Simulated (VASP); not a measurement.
Runs of VASP 6.6.1 on NiHg. Symmetry: P4/mmm, No. 123, tetragonal system. The conventional cell has a = 2.985 Å, b = 2.985 Å, c = 3.140 Å, α = 90.00°, β = 90.00°, γ = 90.00°. Ni (site symmetry 4/mmm) has 8 Hg at 2.63 Å and 4 Ni at 2.98 to 2.99 Å as nearest neighbours. Around Hg (site symmetry 4/mmm) lie 8 Ni at 2.63 Å and 4 Hg at 2.98 Å. 

```tsv
task	cell	k mesh	cutoff (eV)	gap on the mesh (eV)	pressure (GPa)
relaxation of cell and atoms	relaxed	6 × 6 × 6	600	none	0.1
single point	P4/mmm, 14.71 Å³/atom	6 × 6 × 6	520	none	(a)
single point	strain along c alone, the other axes held, atoms relaxed: +2.0 %	14 × 14 × 14	520	none	-1.5
single point	strain along c alone, the other axes held, atoms relaxed: -4.0 %	14 × 14 × 14	520	none	8.6
```

Alike in all rows: level PBEsol; potentials or basis VASP PAW PBE potentials, release 64 (Ni, Hg); no spin polarisation; smearing gaussian 0.1 eV.

Q: Estimate the missing entries.

A: (a) 1.6.

Caveats: the PAW data sets were made with another functional, which shifts forces and pressure a little.

A k mesh can miss the band edges, and the runs leave out spin-orbit coupling on Hg.

A gap of «none» marks a metal or a gap under the smearing width.

Wall time of the runs with 2 atoms in the input: PBEsol cell relaxation, 76 s; PBEsol single point (3 runs), 11 to 85 s each. They ran on one MPI rank of Intel Xeon Platinum 8488C (Sapphire Rapids). Launch command: `mpirun -np 1 vasp_std > vasp.out`. This isn't a like-for-like benchmark. The hosts were shared with other jobs.
